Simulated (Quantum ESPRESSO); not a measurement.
Crystal: Fe.

```
CELL_PARAMETERS angstrom
-1.44300 1.44300 1.44300
1.44300 -1.44300 1.44300
1.44300 1.44300 -1.44300
ATOMIC_POSITIONS crystal
Fe 0.00000 0.00000 0.00000
```

Base run:

| Property | Result |
| --- | --- |
| Program | Quantum ESPRESSO 7.5 |
| Functional | LDA |
| Potentials or basis | SG15 PBE 1.2 |
| Cutoff | 952 eV |
| Density cutoff | 3810 eV |
| k mesh | 13 × 13 × 13 |
| Occupations | fermi-dirac, width 0.05 eV |
| Spin | collinear spin, ferromagnetic start |
| Starting moments | [3.0] μB |

Its results: band gap on the k mesh none (metal or under the smearing width); pressure -29.1 GPa; net moment 2.19 μB per cell; site moments Fe +2.22 μB.

Q: The run is repeated on the same cell with these changes: functional from LDA to AM05. What comes out?

A: Band gap on the k mesh none (metal or under the smearing width); pressure -18.4 GPa; net moment 2.34 μB per cell; site moments Fe +2.38 μB.

AM05 binds less tightly than LDA, so the same cell stands under more pressure.

Caveats: the potentials were made for another functional, which shifts forces and pressure; the pressure on the cell as given is tens of GPa (some runs).

Wall time of the runs: LDA band structure, 53 s; AM05 band structure, 57 s. They ran on one thread of Arm Neoverse V1. Each time covers all that its run computed. The hosts were shared with other jobs, which can slow a run.
